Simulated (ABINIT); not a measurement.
## HfS2: single point with PBE

**Measured values to compare with.**

From “Stress-Tuned Optical Transitions in Layered 1T-MX2 (M=Hf, Zr, Sn; X=S, Se) Crystals”, 2022, pmc:9565717, for a bulk crystal of HfS2: band gap 1.96 eV (indirect).

The system is HfS2.

```
Hf S
1.0
     3.63966    0.00000    0.00000
    -1.81983    3.15204    0.00000
     0.00000    0.00000    6.05556
Hf S
1 2
Direct
  0.00000 0.00000 0.00000
  0.33333 0.66667 0.23605
  0.66667 0.33333 0.76395
```

The cell is a database's computed one.

```yaml
Program: ABINIT 10.8.3 (patched build)
Task: single point
Functional: PBE
Potentials_or_basis: PseudoDojo NC SR PBE v0.4.1 standard
Cutoff: 789 eV
k_mesh: 6 × 6 × 4
Occupations: fermi-dirac, width 0.05 eV
Spin: no spin polarisation
```

The pressure is 1.8 GPa, the largest force is 0.189 eV/Å and the band gap on the k mesh is 1.24 eV, indirect (least direct gap 2.00 eV). The valence electrons inside the program's atomic spheres are Hf 8.33; S 3.95.

Forces in eV/Å, atoms in the order of the input:
```
Hf   0.000  0.000  0.000
S    0.000  0.000  0.189
S    0.000  0.000 -0.189
```

Stress tensor (GPa, compression positive):
```
1.56 0.00 0.00
0.00 1.56 0.00
0.00 0.00 2.23
```

Levels at points of the mesh, in eV from the valence-band top:
| k point | band 10 | band 11 | band 12 | band 13 | band 14 | band 15 |
| --- | --- | --- | --- | --- | --- | --- |
| (0.00, 0.00, 0.00) | -0.02 | 0.00 | 0.00 | 2.08 | 2.08 | 2.76 |
| (0.50, 0.00, 0.00) | -2.34 | -1.70 | -1.19 | 1.38 | 4.12 | 4.13 |
| (0.00, 0.00, 0.50) | -1.55 | -0.09 | -0.09 | 2.05 | 2.05 | 3.01 |
| (0.50, 0.00, 0.50) | -2.23 | -1.02 | -0.86 | 1.24 | 4.11 | 4.17 |

Wall time 50 s on 1 thread of Arm Neoverse V1, on a shared host, peak memory 0.09 GiB.

A measured gap of HfS2 is 1.96 eV (indirect; quoted in “Stress-Tuned Optical Transitions in Layered 1T-MX2 (M=Hf, Zr, Sn; X=S, Se) Crystals”, 2022, pmc:9565717); the calculated 1.24 eV misses it by -0.72 eV. Spin-orbit coupling on Hf is left out. The value is that of PBE on a finite k mesh, which can miss the band edges, without temperature or zero-point motion. Semilocal functionals fall short of measured gaps as a rule. The cell is a database's relaxed one, not the measured one, which moves gaps too.

Caveat: spin-orbit coupling is left out, which moves the levels of the heavy elements; this functional lacks dispersion, which binds the layers, so the pressure and a relaxed spacing across them are unreliable.
